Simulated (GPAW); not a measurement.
# Al3Cu (P4/mmm) in GPAW: settings compared, part 2 of 2

GPAW 26.7.0. Earlier steps stand in the parts before.

**4. Equation of state, LDA**

Input file run.py:

```python
from ase import Atoms
from ase.eos import EquationOfState
from ase.io import Trajectory
from ase.units import GPa
from gpaw import GPAW, PW

atoms = Atoms(['Cu', 'Al', 'Al', 'Al'],
              cell=[[2.7784054294, 0.0, 0.0],
                    [0.0, 2.7784054294, 0.0],
                    [0.0, 0.0, 7.51340341]],
              scaled_positions=[[0.0, 0.0, 0.0],
                                [0.5, 0.5, 0.77388449],
                                [0.5, 0.5, 0.22611551],
                                [0.0, 0.0, 0.5]],
              pbc=True)

traj = Trajectory('eos.traj', 'w')
volumes, energies = [], []
for x in [0.94, 0.96, 0.98, 1.0, 1.02, 1.04, 1.06]:
    a = atoms.copy()
    a.set_cell(atoms.cell * x**(1 / 3), scale_atoms=True)
    calc = GPAW(mode=PW(600),
                xc='LDA',
                kpts={'size': (8, 8, 3), 'gamma': True},
                occupations={'name': 'fermi-dirac', 'width': 0.05},
                nbands=22,
                convergence={'density': 1e-05, 'energy': 1e-05},
                maxiter=150,
                txt=f'eos-{x:.2f}.txt')
    a.calc = calc
    energies.append(a.get_potential_energy(force_consistent=True))
    volumes.append(a.get_volume())
    p = -a.get_stress()[:3].mean() / GPa
    calc.write(f'eos-{x:.2f}.gpw')
    traj.write(a)
    print(f'{x:.2f} {volumes[-1]:10.4f} A^3 {energies[-1]:14.6f} eV {p:9.3f} GPa', flush=True)

v0, e0, B = EquationOfState(volumes, energies, eos='birchmurnaghan').fit()
print(f'V0 = {v0:.4f} A^3, E0 = {e0:.6f} eV, B0 = {B / GPa:.2f} GPa')
```

Potentials or basis: the program's PAW data sets (release 1.2.1) made for this functional, pw.

Launch:

```
$ OMP_NUM_THREADS=1 python run.py
```

What it wrote:

```text
__  _  _
 | _ |_)|_||  |
 |__||  | ||/\| - 26.7.0

Input parameters:
  mode=PW(ecut=600.0),
  convergence={'density': 1e-05, 'energy': 1e-05},
  kpts=MonkhorstPack(size=(8, 8, 3), gamma=True),
  maxiter=150,
  nbands=22,
  occupations=Occupations(name='fermi-dirac', width=0.05),
  xc=XC(name='LDA')

Diagonalizing LCAO Hamiltonian
Converting LCAO to pw mode
   .------.
  /|      |
 * |      |
 | | Al   |
 | |      |
 | |      |
 | |      |
 Al|      |
 | | Al   |
 | .------.
 |/      /
 Cu-----*

Atoms  # Å, Bohr magnetons
|   | symbol |        x |        y |        z |    initial magnetic moments |
|---|--------|----------|----------|----------|-----------------------------|
| 0 |     Cu | 0.000000 | 0.000000 | 0.000000 | ( 0.0000,  0.0000,  0.0000) |
| 1 |     Al | 1.360844 | 1.360844 | 5.695810 | ( 0.0000,  0.0000,  0.0000) |
| 2 |     Al | 1.360844 | 1.360844 | 1.664216 | ( 0.0000,  0.0000,  0.0000) |
| 3 |     Al | 0.000000 | 0.000000 | 3.680013 | ( 0.0000,  0.0000,  0.0000) |

Unit cell  # Å
| periodic |        x |        y |        z |  lengths |    angles |
|----------|----------|----------|----------|----------|-----------|
|      yes | 2.721687 | 0.000000 | 0.000000 | 2.721687 | 90.000000 |
|      yes | 0.000000 | 2.721687 | 0.000000 | 2.721687 | 90.000000 |
|      yes | 0.000000 | 0.000000 | 7.360026 | 7.360026 | 90.000000 |

Number of symmetries: 16
Symmetry operations  # r_c * U_cc + t_c -> r_c
|    | kind |            matrix            |
|----|------|------------------------------|
|  0 |  E   |  1, 0, 0,  0, 1, 0,  0, 0, 1 |
|  1 |  σ   |  1, 0, 0,  0, 1, 0,  0, 0,-1 |
|  2 |  σ   |  1, 0, 0,  0,-1, 0,  0, 0, 1 |
|  3 |  C2  |  1, 0, 0,  0,-1, 0,  0, 0,-1 |
|  4 |  σ   |  0, 1, 0,  1, 0, 0,  0, 0, 1 |
|  5 |  C2  |  0, 1, 0,  1, 0, 0,  0, 0,-1 |
|  6 |  C4  |  0, 1, 0, -1, 0, 0,  0, 0, 1 |
|  7 |  S4  |  0, 1, 0, -1, 0, 0,  0, 0,-1 |
|  8 |  C4  |  0,-1, 0,  1, 0, 0,  0, 0, 1 |
|  9 |  S4  |  0,-1, 0,  1, 0, 0,  0, 0,-1 |
| 10 |  σ   |  0,-1, 0, -1, 0, 0,  0, 0, 1 |
| 11 |  C2  |  0,-1, 0, -1, 0, 0,  0, 0,-1 |
| 12 |  σ   | -1, 0, 0,  0, 1, 0,  0, 0, 1 |
| 13 |  C2  | -1, 0, 0,  0, 1, 0,  0, 0,-1 |
| 14 |  C2  | -1, 0, 0,  0,-1, 0,  0, 0, 1 |
| 15 |  i   | -1, 0, 0,  0,-1, 0,  0, 0,-1 |

BZ-sampling:
  Number of BZ points: 192
  Number of IBZ points: 30

  Monkhorst-Pack size: [8, 8, 3]
  Monkhorst-Pack shift: [0.0625, 0.0625, 0.0]

K-points  # in reciprocal-cell coordinates
|     |                                coordinates |     weight |
|-----|--------------------------------------------|------------|
|   0 | (  0.00000000,   0.00000000,   0.00000000) | 0.00520833 |
|   1 | (  0.00000000,   0.00000000,   0.33333333) | 0.01041667 |
|   2 | (  0.12500000,   0.00000000,   0.00000000) | 0.02083333 |
|   3 | (  0.12500000,   0.00000000,   0.33333333) | 0.04166667 |
|   4 | (  0.12500000,   0.12500000,   0.00000000) | 0.02083333 |
|   5 | (  0.12500000,   0.12500000,   0.33333333) | 0.04166667 |
|   6 | (  0.25000000,   0.00000000,   0.00000000) | 0.02083333 |
|   7 | (  0.25000000,   0.00000000,   0.33333333) | 0.04166667 |
|   8 | (  0.25000000,   0.12500000,   0.00000000) | 0.04166667 |
|   9 | (  0.25000000,   0.12500000,   0.33333333) | 0.08333333 |
| ... |                                            |            |
|  29 | (  0.50000000,   0.50000000,   0.33333333) | 0.01041667 |

Plane wave coefficients: 1853
Cutoff: 600.0 eV

Spin-components: 1 (collinear spins)
Bands:           22
Projectors:      21
Spin-degeneracy: 2
Datatype:        complex128

Parallelization:
  kpt:    1
  domain: 1
  band:   1

Density:
  Valence electrons: 20.0
  Components: 1
  Grid points: [16 16 42]
  Charge: 0.0  # |e|

Potential:
  Grid points: [16 16 42]

species:
  Cu:
    name:    Copper
    Z:       29.0
    valence: 11
    core:    18
    charge:  0.0  # [|e|]
    compensation charges:
      type: gauss
      rc: 0.33  # [Å]
      lmax: 2
    cutoffs:
      filter: 2.06  # [Å]
      core: 2.43  # [Å]
    projectors
    | kind |    occ | energy [eV] | rcut [Å] |
    |------|--------|-------------|----------|
    |   4s |  1.000 |      -4.857 |    1.164 |
    |   4p |  0.000 |      -0.783 |    1.164 |
    |   3d | 10.000 |      -5.324 |    1.058 |
    |    s |        |      22.354 |    1.164 |
    |    p |        |      26.429 |    1.164 |
    |    d |        |      21.887 |    1.058 |

    Using partial waves for Cu as LCAO basis

  Al:
    name:    Aluminium
    Z:       13.0
    valence: 3
    core:    10
    charge:  0.0  # [|e|]
    compensation charges:
      type: gauss
      rc: 0.34  # [Å]
      lmax: 2
    cutoffs:
      filter: 1.91  # [Å]
      core: 2.36  # [Å]
    projectors
    | kind |    occ | energy [eV] | rcut [Å] |
    |------|--------|-------------|----------|
    |   3s |  2.000 |      -7.830 |    1.085 |
    |   3p |  1.000 |      -2.783 |    1.085 |
    |    s |        |      19.382 |    1.085 |
    |    p |        |      24.428 |    1.085 |
    |    d |        |       0.000 |    1.085 |

    Using partial waves for Al as LCAO basis

Reference energy: -64686.360970  # eV

eigensolver:
  PPCG
  Converge bands: occupied
  niter=2

density mixing:
  MSR1-Mixer
  Pratt-step length: 0.05
  Maximum mixing coefficient: 0.75
  Old densities: 10
  SVD Regularization: 0.005
  Good broyden scale: 1.0
  Trust region scale: 1.0
  Backstep threshold: 4.0
  History deletion threshold: 6.0
  Fourier metric: weight=20.0, sigma=0.015

occupation numbers:
  Fermi-Dirac:
    width: 0.0500  # eV

poisson solver:
  ecut: 4800.0  # eV

xc functional:
  name: None

convergence criteria:
- Maximum integral of absolute [dens]ity change: 1e-05 electrons / valence electron
- Maximum [total energy] change in last 3 cyles: 1e-05 eV / valence electron
- Maximum integral of absolute [eigenst]ate change: 4e-08 eV^2 / valence electron
maximum number of iterations: 150

SCF iterations
|iter     | |      energy | eigst |  dens |
|---------|-|-------------|-------|-------|
|iter:   1| |  -21.413955 | +0.58 |       |
|iter:   2| |  -18.094736 | -0.95 | -0.65 |
|iter:   3| |  -17.725871 | -1.83 | -1.00 |
|iter:   4| |  -17.555617 | -1.61 | -1.13 |
|iter:   5| |  -17.529088 | -3.78 | -1.45 |
|iter:   6| |  -17.500466 | -3.12 | -1.57 |
|iter:   7| |  -17.500071 | -4.31 | -2.16 |
|iter:   8| |  -17.500240 | -4.66 | -2.80 |
|iter:   9| |  -17.500220c| -6.32 | -3.26 |
|iter:  10| |  -17.500179c| -5.96 | -3.39 |
|iter:  11| |  -17.500167c| -6.96 | -3.78 |
|iter:  12| |  -17.500158c| -6.89 | -4.04 |
|iter:  13| |  -17.500158c| -8.78c| -5.66c|

Converged in 13 steps
Energy contributions relative to reference atoms: (reference = -64686.360970)

Energy contributions:
  Kinetic:          12.117302
  Coulomb:          -5.730008
  Zero:             -0.001145
  External:          0.000000
  Xc:              -23.876989
  Entropy:          -0.018635
  Spinorbit:         0.000000
  ----------------------------
  Free energy:     -17.509475
  Extrapolated:    -17.500158

dipole moment: (-10.724555, -10.724555, -16.305804)  # |e|*Ang

Fermi level: 8.388
Eigenvalues  # (at kpt = [0.000, 0.000, 0.000])
| band index |      eig [eV] | occ [0-2] |
|------------|---------------|-----------|
|          0 |        -3.319 |     2.000 |
|          1 |        -0.759 |     2.000 |
|          2 |        -0.437 |     2.000 |
|          3 |         3.594 |     2.000 |
|          4 |         3.704 |     2.000 |
|          5 |         4.565 |     2.000 |
[... 9 lines left out ...]
|         15 |        17.728 |     0.000 |
|         16 |        17.946 |     0.000 |
|        ... |               |           |
|         21 |        20.829 |     0.000 |

No gap
No difference between direct/indirect transitions

Stress tensor  # eV/Ang^3
|         x |         y |         z |
|-----------|-----------|-----------|
| -0.037177 |  0.000000 |  0.000000 |
|  0.000000 | -0.037177 |  0.000000 |
|  0.000000 |  0.000000 | -0.030956 |

# Writing to eos-0.94.gpw (mode='')
```

It took 3.2 min on 1 thread of Arm Neoverse V1, shared host; peak memory 0.32 GiB.

What came out:

```yaml
Equilibrium_volume: 14.29 Å³/atom
Bulk_modulus_at_fixed_shape_and_positions: 108 GPa
Pressure_derivative_of_the_bulk_modulus: 4.7
```

Energy against volume, from the lowest point:
```tsv
volume (Å³/atom)	energy (meV/atom)
13.630	11.06
13.920	3.24
14.210	0.00
14.500	0.85
14.790	5.34
15.080	13.08
15.370	23.68
```

Caveat: with these Cu and Au data sets, volumes or pressures lay over 1.5 % or 2 GPa off other programs in two to four cells of ten; the cell was scaled at fixed shape and fractional positions, which overstates the stiffness of a crystal with free parameters, most of all of layers and chains.
